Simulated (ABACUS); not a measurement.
# HgI2 (Cmc2_1) in ABACUS: a series of runs

Runs on HgI2. Level: LDA. Tasks: band structure, equation of state.

Program: ABACUS 3.10.1. These are calculated values, not measurements. Logs are shortened: lines on timing, memory, paths and dates and some standing lists are left out, and cuts for length are marked.

**1. Starting point**

The structure is orthorhombic, space group Cmc2_1 (No. 36). The conventional cell has a = 4.734 Å, b = 7.408 Å, c = 13.943 Å, α = 90.00°, β = 90.00°, γ = 90.00°. Hg (site symmetry m) is surrounded by 2 I at 2.63 Å. I (site symmetry m) is surrounded by 1 Hg at 2.63 Å. I (site symmetry m) is surrounded by 1 Hg at 2.63 Å.

**2. Band structure, LDA**

The input, INPUT:

```
INPUT_PARAMETERS
suffix              HgI2
calculation         nscf
basis_type          pw
pseudo_dir          ./
symmetry            -1
dft_functional      pz
ecutwfc             71.0
pseudo_rcut         7
nspin               1
nbands              47
ks_solver           dav
smearing_method     fd
smearing_sigma      0.00367493
scf_thr             1e-08
scf_nmax            100
mixing_type         broyden
mixing_beta         0.7
init_chg            file
pw_diag_thr         1e-07
out_band            1
kpar                4
```

The input, STRU:

```
ATOMIC_SPECIES
Hg 200.5920 Hg.upf
I 126.9045 I.upf

LATTICE_CONSTANT
1.8897261246

LATTICE_VECTORS
2.3668000000 -3.7041500000 0.0000000000
2.3668000000 3.7041500000 0.0000000000
0.0000000000 0.0000000000 13.9430000000

ATOMIC_POSITIONS
Direct

Hg
0.0
2
0.6586000000 0.3414000000 0.4961000000 1 1 1
0.3414000000 0.6586000000 0.9961000000 1 1 1

I
0.0
4
0.4069000000 0.5931000000 0.6289000000 1 1 1
0.5931000000 0.4069000000 0.1289000000 1 1 1
0.9106000000 0.0894000000 0.3632000000 1 1 1
0.0894000000 0.9106000000 0.8632000000 1 1 1
```

The input, KPT:

```
K_POINTS
14
Line
0.00000000 0.00000000 0.00000000 6 // G
0.35206715 0.35206715 0.00000000 6 // X
0.00000000 0.50000000 0.00000000 6 // S
0.00000000 0.50000000 0.50000000 6 // R
0.35206715 0.35206715 0.50000000 6 // A
0.00000000 0.00000000 0.50000000 6 // Z
0.00000000 0.00000000 0.00000000 6 // G
-0.50000000 0.50000000 0.00000000 6 // Y
-0.35206715 0.64793285 0.00000000 6 // X1
-0.35206715 0.64793285 0.50000000 6 // A1
-0.50000000 0.50000000 0.50000000 6 // T
-0.50000000 0.50000000 0.00000000 1 // Y
0.00000000 0.00000000 0.50000000 6 // Z
-0.50000000 0.50000000 0.50000000 1 // T
```

Potentials or basis: PseudoDojo NC SR 0.4.1 LDA standard, plane waves.

The run is started by

```console
$ OMP_NUM_THREADS=1 mpirun -np 4 abacus > log
```

running log:

```text
ABACUS v3.10.1

               Atomic-orbital Based Ab-initio Computation at UStc

 ------------------------------------------------------------------------------------

 READING GENERAL INFORMATION
                           global_out_dir = OUT.HgI2/
                           global_in_card = INPUT
                               pseudo_dir = ./
                              orbital_dir =
                                    DSIZE = 4
                                    GSIZE = 1

 READING UNITCELL INFORMATION
                                    ntype = 2
                  lattice constant (Bohr) = 1.88973
              lattice constant (Angstrom) = 1

 READING ATOM TYPE 1
                               atom label = Hg
                      L=0, number of zeta = 1
                      L=1, number of zeta = 1
                      L=2, number of zeta = 1
             number of atom for this type = 2

 READING ATOM TYPE 2
                               atom label = I
                      L=0, number of zeta = 1
                      L=1, number of zeta = 1
                      L=2, number of zeta = 1
             number of atom for this type = 4

                        TOTAL ATOM NUMBER = 6
DIRECT COORDINATES
    atom                   x                   y                   z     mag                  vx                  vy                  vz
taud_Hg1            0.6586000000        0.3414000000        0.4961000000  0.0000        0.0000000000        0.0000000000        0.0000000000
taud_Hg2            0.3414000000        0.6586000000        0.9961000000  0.0000        0.0000000000        0.0000000000        0.0000000000
taud_I1            0.4069000000        0.5931000000        0.6289000000  0.0000        0.0000000000        0.0000000000        0.0000000000
taud_I2            0.5931000000        0.4069000000        0.1289000000  0.0000        0.0000000000        0.0000000000        0.0000000000
taud_I3            0.9106000000        0.0894000000        0.3632000000  0.0000        0.0000000000        0.0000000000        0.0000000000
taud_I4            0.0894000000        0.9106000000        0.8632000000  0.0000        0.0000000000        0.0000000000        0.0000000000

                          Volume (Bohr^3) = 1649.81
                             Volume (A^3) = 244.476

 Lattice vectors: (Cartesian coordinate: in unit of a_0)
              +2.3668            -3.70415                  +0
              +2.3668            +3.70415                  +0
                   +0                  +0             +13.943
 Reciprocal vectors: (Cartesian coordinate: in unit of 2 pi/a_0)
            +0.211256           -0.134984                  +0
            +0.211256           +0.134984                  -0
                   -0                  -0          +0.0717206
 The esolver type has been set to : ksdft_pw

                PAO radial cut off (Bohr) = 7

 Read in pseudopotential file is Hg.upf
                     pseudopotential type = NC
          exchange-correlation functional = SLAPWNOGXNOGC
                 nonlocal core correction = 1
                        valence electrons = 20
                                     lmax = 3
                           number of zeta = 4
                     number of projectors = 7
                           L of projector = 0
                           L of projector = 0
                           L of projector = 1
                           L of projector = 1
                           L of projector = 2
[... 112 lines left out ...]

 SETUP PLANE WAVES FOR WAVE FUNCTIONS
     energy cutoff for wavefunc (unit:Ry) = 71
              fft grid for wave functions = [ 45, 45, 144 ]
                    number of plane waves = 19801
                         number of sticks = 395

 PARALLEL PW FOR WAVE FUNCTIONS
     PROC   COLUMNS(POT)             PW
        1            395          19801
 --------------- sum -------------------
        1            395          19801

 SETUP NONLOCAL PSEUDOPOTENTIALS IN PLANE WAVE BASIS
 Hg non-local projectors:
 projector 1 L=0
 projector 2 L=0
 projector 3 L=1
 projector 4 L=1
 projector 5 L=2
 projector 6 L=2
 projector 7 L=3
 I non-local projectors:
 projector 1 L=0
 projector 2 L=0
 projector 3 L=1
 projector 4 L=1
 projector 5 L=2
 projector 6 L=2
      TOTAL NUMBER OF NONLOCAL PROJECTORS = 122

 Init Non-Local PseudoPotential table :
 Init Non-Local-Pseudopotential done.

                                     npwx = 16738

 Make real space PAO into reciprocal space.
       max mesh points in Pseudopotential = 701
     dq(describe PAO in reciprocal space) = 0.01
                                    max q = 1015

 number of pseudo atomic orbitals for Hg is 4
WARNING: norm of atomic wavefunction # 3 of atomic type Hg is 0.999988, renormalized
WARNING: norm of atomic wavefunction # 4 of atomic type Hg is 0.999061, renormalized

 number of pseudo atomic orbitals for I is 2
WARNING: norm of atomic wavefunction # 1 of atomic type I is 0.999992, renormalized
WARNING: norm of atomic wavefunction # 2 of atomic type I is 0.999459, renormalized

 -------------------------------------------
 NONSELF-CONSISTENT
 -------------------------------------------
                                 init_chg = file
 try to read charge from file
 Read in the charge density: OUT.HgI2//HgI2-CHARGE-DENSITY.restart

 PW ALGORITHM --------------- ION=   1  ELEC=   1--------------------------------

 k(1/74) Iter steps (avg)=30 threshold=1e-07
 k(2/74) Iter steps (avg)=25 threshold=1e-07
 k(3/74) Iter steps (avg)=27 threshold=1e-07

 k(4/74) Iter steps (avg)=25 threshold=1e-07
[... 5 lines left out ...]
 k(7/74) Iter steps (avg)=22 threshold=1e-07
 k(8/74) Iter steps (avg)=23 threshold=1e-07
 k(9/74) Iter steps (avg)=23 threshold=1e-07
 k(10/74) Iter steps (avg)=25 threshold=1e-07
 k(11/74) Iter steps (avg)=22 threshold=1e-07
 k(12/74) Iter steps (avg)=27 threshold=1e-07
 k(13/74) Iter steps (avg)=20 threshold=1e-07
 k(14/74) Iter steps (avg)=21 threshold=1e-07
 k(15/74) Iter steps (avg)=23 threshold=1e-07
 k(16/74) Iter steps (avg)=26 threshold=1e-07
 k(17/74) Iter steps (avg)=28 threshold=1e-07
 k(18/74) Iter steps (avg)=30 threshold=1e-07
 k(19/74) Iter steps (avg)=25 threshold=1e-07
[... levels at 19 k points of this process ...]

 Density error is 0.00000000000
                          Error Threshold = 1.00000000000e-07
----------------------------------------------------------
     Energy           Rydberg                 eV
----------------------------------------------------------
 E_KohnSham     -771.0900050791      -10491.2177399250
 E_KS(sigma->0) -771.0900050790      -10491.2177399233
 E_Harris       -771.0900050791      -10491.2177399250
 E_band         -89.8088194395       -1221.9116750307
 E_one_elec     -579.6894956982      -7887.0802122413
 E_Hartree      298.1147153676       4056.0587866475
 E_xc           -141.3234909776      -1922.8047385464
 E_Ewald        -348.1917337708      -4737.3915757814
 E_entropy(-TS) -0.0000000002        -0.0000000034
 E_descf        0.0000000000         0.0000000000
 E_exx          0.0000000000         0.0000000000
 E_Fermi        0.3241193966         4.4098706255
----------------------------------------------------------

 charge density convergence is achieved
 final etot is -10491.217740 eV
 EFERMI = 4.4098706255 eV

 STATE ENERGY(eV) AND OCCUPATIONS    NSPIN == 1
 1/19 kpoint (Cartesian) = 0.0000 0.0000 0.0000 (16647 pws)
       1       -110.816      0.0270270
       2       -110.816      0.0270270
       3       -59.1320      0.0270270
       4       -59.1320      0.0270270
       5       -58.9509      0.0270270
       6       -58.9509      0.0270270
[... 284 lines left out ...]
      46        11.8315    9.29073e-67
      47        12.3355    3.89348e-71

[... levels at 13 further k points ...]

 --------------------------------------------
 !FINAL_ETOT_IS -10491.21773992496 eV
 --------------------------------------------

 Output bands in file: OUT.HgI2/BANDS_1.dat
```

stdout:

```text
ABACUS v3.10.1

               Atomic-orbital Based Ab-initio Computation at UStc

 dft_functional readin is: pz
 dft_functional in pseudopot file is: SLAPWNOGXNOGC
[... 20 lines left out ...]
 ELEMENT NATOM       XC
 Hg      2
 I       4
 ---------------------------------------------------------
 Initial plane wave basis and FFT box
 ---------------------------------------------------------
 -------------------------------------------
 NONSELF-CONSISTENT :
 -------------------------------------------
 START CHARGE      : file
 ITER       ETOT/eV          EDIFF/eV         DRHO     TIME/s
 DA1     -1.04912177e+04   0.00000000e+00   0.0000e+00 298.21
```

Wall time 5.1 min (4 MPI ranks of Intel Xeon at 2.50GHz (Skylake/Cascade Lake), shared host); peak memory 2.1 GiB.

What came out:

| Quantity | Value |
| --- | --- |
| Band gap along the path | 1.88 eV, indirect (least direct gap 2.08 eV) |

Levels at the corners of the path, in eV from the Fermi level:
| point | band 32 | band 33 | band 34 | band 35 | band 36 | band 37 |
| --- | --- | --- | --- | --- | --- | --- |
| Γ | -1.11 | -1.09 | -1.05 | 1.03 | 2.18 | 3.02 |
| X | -1.71 | -1.70 | -1.07 | 1.25 | 1.59 | 3.99 |
| S | -1.44 | -1.28 | -1.23 | 1.19 | 1.54 | 3.03 |
| R | -1.57 | -1.25 | -1.25 | 1.46 | 1.46 | 3.07 |
| A | -1.79 | -1.33 | -1.33 | 1.38 | 1.38 | 4.04 |
| Z | -1.13 | -0.99 | -0.99 | 1.61 | 1.61 | 3.10 |
| Γ | -1.11 | -1.09 | -1.05 | 1.03 | 2.18 | 3.02 |
| Y | -1.44 | -1.22 | -1.20 | 0.89 | 1.19 | 3.51 |
| X1 | -1.71 | -1.70 | -1.07 | 1.25 | 1.59 | 3.99 |
| A1 | -1.79 | -1.33 | -1.33 | 1.38 | 1.38 | 4.04 |
| T | -1.46 | -1.40 | -1.40 | 1.15 | 1.15 | 3.62 |
| Y | -1.44 | -1.22 | -1.20 | 0.89 | 1.19 | 3.51 |
| Z | -1.13 | -0.99 | -0.99 | 1.61 | 1.61 | 3.10 |
| T | -1.46 | -1.40 | -1.40 | 1.15 | 1.15 | 3.62 |

Caveat: the density is read from an earlier self-consistent run, whose mesh may be coarse; spin-orbit coupling is left out, which moves the levels of the heavy elements.

[end of part 1 of 2]
